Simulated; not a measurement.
A plane-wave DFT run (scalar-relativistic PAW potentials unless the input names others): input and command.

```yaml
crystal:
  lattice:
    - [3.41634, 0.0, 0.0]
    - [0.0, 3.41634, 0.0]
    - [0.0, 0.0, 3.62766]
  atoms:
    - { symbol: Li, position: [0.5, 0.5, 0.5] }
    - { symbol: Pb, position: [0.0, 0.0, 0.0] }
basis:
  ecutwfc: "30 meV"
kpoints:
  mp_grid: { grid: [14, 14, 14] }
hamiltonian:
  xc: pbesol
scf:
  occupations: { method: gaussian, width: 0.15 }
  max_iter: 50
output:
  forces: true
  eigenvalues: true
  stress: true
```

```bash
dft run input.yaml --threads 1 --pin off --max-ram 1228MiB --backend cpu --events-out ev --progress --plain --runs-dir out
```

Q: What is wrong with this input?

A: The program refuses it, because of a cutoff in the wrong unit (basis.ecutwfc: 420 → "30 meV"). With the sound run's settings it is accepted.

Abridged log:
```
Error: inconsistent input (basis.ecutwfc, kpoints): the smallest per-k basis holds n_pw = 0 plane waves (k-point 1, counted from 0 among those solved) but the deck needs at least 10 band(s) per channel, and no run solves more bands than the smallest per-k basis has plane waves; raise basis.ecutwfc until the smallest per-k basis, which caps the automatic band count, holds at least 10 plane waves
```